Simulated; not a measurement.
What moves the field gradients of Sb₂S₃?

Cell of run 1: an entry of the Crystallography Open Database (COD).

```
Sb S
1.0
    11.31100    0.00000    0.00000
     0.00000    3.83890    0.00000
     0.00000    0.00000   11.22300
Sb S
8 12
Direct
  0.47061 0.25000 0.32595
  0.02939 0.75000 0.82595
  0.97061 0.25000 0.17405
  0.52939 0.75000 0.67405
  0.35059 0.75000 0.03602
  0.14941 0.25000 0.53602
  0.85059 0.75000 0.46398
  0.64941 0.25000 0.96398
  0.29214 0.25000 0.19181
  0.20786 0.75000 0.69181
  0.79214 0.25000 0.30819
  0.70786 0.75000 0.80819
  0.54980 0.75000 0.12300
  0.95020 0.25000 0.62300
  0.04980 0.75000 0.37700
  0.45020 0.25000 0.87700
  0.37510 0.75000 0.43890
  0.12490 0.25000 0.93890
  0.87510 0.75000 0.06110
  0.62490 0.25000 0.56110
```

Atoms are numbered from 1 in the order listed; like atoms form one site, named after its first atom.

Relaxed positions (PBE, cell held):

```
CELL_PARAMETERS angstrom
11.31100 0.00000 0.00000
0.00000 3.83890 0.00000
0.00000 0.00000 11.22300
ATOMIC_POSITIONS crystal
Sb 0.47338 0.25000 0.32513
Sb 0.02662 0.75000 0.82513
Sb 0.97338 0.25000 0.17487
Sb 0.52662 0.75000 0.67487
Sb 0.34905 0.75000 0.03428
Sb 0.15095 0.25000 0.53428
Sb 0.84905 0.75000 0.46572
Sb 0.65095 0.25000 0.96572
S 0.29109 0.25000 0.19072
S 0.20891 0.75000 0.69072
S 0.79109 0.25000 0.30928
S 0.70891 0.75000 0.80928
S 0.55050 0.75000 0.12441
S 0.94950 0.25000 0.62441
S 0.05050 0.75000 0.37559
S 0.44950 0.25000 0.87559
S 0.37551 0.75000 0.44035
S 0.12449 0.25000 0.94035
S 0.87551 0.75000 0.05965
S 0.62449 0.25000 0.55965
```

All runs are DFT with the program (plane waves and PAW, scalar-relativistic unless spin–orbit coupling is named, Γ-centred meshes, Fermi–Dirac smearing where given) in this cell.

Run 1: PBE, atoms as given; 420 eV, 3×7×3 k-points, smearing 0.02 eV.
Run 2: PBE, atoms relaxed; 420 eV, 3×7×3 k-points, smearing 0.02 eV.
Run 3: r2SCAN, at the relaxed atoms; 500 eV, 3×7×3 k-points, smearing 0.02 eV.

Question: What does each run give, and what moves the gradients most?

Answer: 

```
run   Sb1 V_zz (η)   Sb5 V_zz (η)  S9 V_zz (η)  S13 V_zz (η)   S17 V_zz (η)
  1  -15.98 (0.36)   -20.2 (0.02)  4.93 (0.80)   6.71 (0.77)  -13.28 (0.41)
  2  -14.27 (0.41)  -17.11 (0.03)  4.75 (0.79)   6.26 (0.84)  -13.00 (0.33)
  3  -15.79 (0.41)  -18.87 (0.04)  4.85 (0.84)   6.70 (0.77)  -13.29 (0.34)
```

V_zz in 10²¹ V/m². Against run 1, the gradient tensors on these sites move by at most 3.30 in run 2 (Sb5), 1.78 in run 3 (Sb5). Taken one at a time, the positions of the atoms (as given or relaxed) move the tensors on these sites by up to 3.30 (largest principal value of the change, on Sb5), the functional (r2SCAN with its higher cutoff) by 1.76 (Sb5).

Without spin–orbit coupling (the program notes it for Sb) the gradients can shift by some per cent, and by up to a factor of two, as the program warns. With these PAW files V_zz is typically within 2 to 3 % of all-electron values, but misses above 10 % occur on Sb. In runs 1, 3 the atoms aren't at the calculated equilibrium (largest force 0.32, 0.31 eV/Å).

Timing: 3 timed runs behind this (inputs of 20 atoms) took 74 s to 2.9 min of wall time each, on one thread of Arm Neoverse V2. Launch command: `dft run input.yaml --threads 1 --pin off --max-ram 3072MiB --backend cpu --events-out ev --progress --plain --runs-dir out`. The hosts were shared, so the times are rough. The program was a development build.
